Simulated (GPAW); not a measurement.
## CuCl in GPAW: the effect of Hubbard term

Crystal: CuCl.

```
CELL_PARAMETERS angstrom
1.91716 1.10687 3.06856
-1.91716 1.10687 3.06856
0.00000 -2.21374 3.06856
ATOMIC_POSITIONS crystal
Cu 0.98729 0.98729 0.98729
Cl 0.24571 0.24571 0.24571
```

The cell is a database's computed one.

Alike in all runs:

```yaml
Program: GPAW 26.7.0
Task: dielectric tensor
Functional: PBE
Potentials_or_basis: GPAW PAW data sets (gpaw-data 1.2.1)
Cutoff: 500 eV
Basis: pw
k_mesh: 7 × 7 × 7
Occupations: fermi-dirac, width 0.001 eV
Spin: no spin polarisation
Response_ecut: 80 eV
Maxiter: 150
Response_k_mesh: 15 × 15 × 15
Response_bands: 29
Kernels: "[\"RPA\"]"
Coarser_k_mesh: 15 × 15 × 15
```

```tsv
Hubbard term	gap on the mesh (eV)	dielectric constant (mean)
none	0.54	5.18
Cu d U = 2.0 eV	0.96	4.36
Cu d U = 4.0 eV	1.38	3.93
Cu d U = 6.0 eV	?	?
```

What does the run with Hubbard term Cu d U = 6.0 eV give?

gap on the mesh 1.81 eV; dielectric constant 3.65 mean.

Worked out: A straight line through the other rows of the gap on the mesh, of slope 0.21 eV per eV, extrapolates to 1.80 eV, against the run's 1.81. A straight line through the other rows of the dielectric constant, of slope -0.312  per eV, extrapolates to 3.24 , against the run's 3.65.

Caveats: the long-wavelength limit can be off by several per cent where d states take part; an odd mesh through Γ misses points on the zone boundary, where band edges often lie; response on these states lacks terms of the Hamiltonian (some runs); the gap is small at this level, which inflates the dielectric constant (some runs).

Run times: 4 timed runs behind this (inputs of 2 atoms) took 4.8 to 5.6 min of wall time each, on one thread of Intel Xeon at 2.5 GHz (Skylake/Cascade Lake). The hosts were shared with other jobs, which can slow a run.
